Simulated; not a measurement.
**HfRu: single point with PBE**

HfRu:

```
Hf Ru
1.0
     3.23300    0.00000    0.00000
     0.00000    3.23300    0.00000
     0.00000    0.00000    3.23300
Hf Ru
1 1
Direct
  0.99472 0.98927 0.01370
  0.49172 0.50262 0.49955
```

The cell isn't the ideal one: atoms moved at random, drawn with an rms of 0.05 Å.

```yaml
Program: an electronic-structure code
Task: single point
Functional: PBE
Potentials_or_basis: all-electron LAPW, scalar-relativistic
Cutoff: 279 eV (chosen from the basis error)
Basis_error_allowed: 0.001 eV/atom
k_mesh: 8 × 8 × 8
Occupations: fermi-dirac, width 0.05 eV
Spin: no spin polarisation
```

```yaml
Pressure: 3.0 GPa
Largest_force: 0.429 eV/Å
Band_gap_on_the_k_mesh: none (metal or under the smearing width)
```

Forces on the atoms (eV/Å):
```
Hf  -0.066  0.291 -0.309
Ru   0.066 -0.291  0.309
```

Stress tensor (GPa, compression positive):
```
 3.07 -0.03  0.03
-0.03  3.01 -0.12
 0.03 -0.12  3.00
```

Levels at points of the mesh, in eV from the Fermi level:
| k point | band 30 | band 31 | band 32 | band 33 | band 34 | band 35 | band 36 | band 37 | band 38 | band 39 |
| --- | --- | --- | --- | --- | --- | --- | --- | --- | --- | --- |
| (0.00, 0.00, 0.00) | -4.99 | -4.98 | -1.71 | -1.70 | -1.70 | 2.01 | 2.04 | 5.58 | 5.58 | 5.62 |
| (0.00, 0.00, -0.50) | -3.98 | -3.30 | -1.88 | -1.83 | -0.99 | -0.89 | 1.10 | 1.44 | 1.44 | 4.12 |
| (0.00, -0.50, 0.00) | -3.98 | -3.30 | -1.88 | -1.84 | -0.99 | -0.89 | 1.10 | 1.44 | 1.44 | 4.12 |
| (0.00, -0.50, -0.50) | -5.06 | -3.22 | -3.22 | -0.04 | 0.64 | 1.16 | 1.19 | 2.80 | 5.56 | 5.57 |
| (-0.50, 0.00, 0.00) | -3.98 | -3.29 | -1.92 | -1.84 | -0.99 | -0.86 | 1.10 | 1.45 | 1.46 | 4.12 |
| (-0.50, 0.00, -0.50) | -5.06 | -3.21 | -3.21 | -0.04 | 0.65 | 1.15 | 1.19 | 2.78 | 5.54 | 5.54 |
| (-0.50, -0.50, 0.00) | -5.06 | -3.21 | -3.21 | -0.04 | 0.65 | 1.15 | 1.18 | 2.78 | 5.54 | 5.54 |
| (-0.50, -0.50, -0.50) | -3.04 | -3.04 | -1.87 | -1.87 | -1.86 | 0.03 | 0.03 | 6.22 | 6.22 | 6.87 |

Run time: 6.8 min on 1 thread of Arm Neoverse N1 (shared host), peak memory 0.97 GiB.

The run has no spin-orbit coupling, so splittings on Hf are missing.
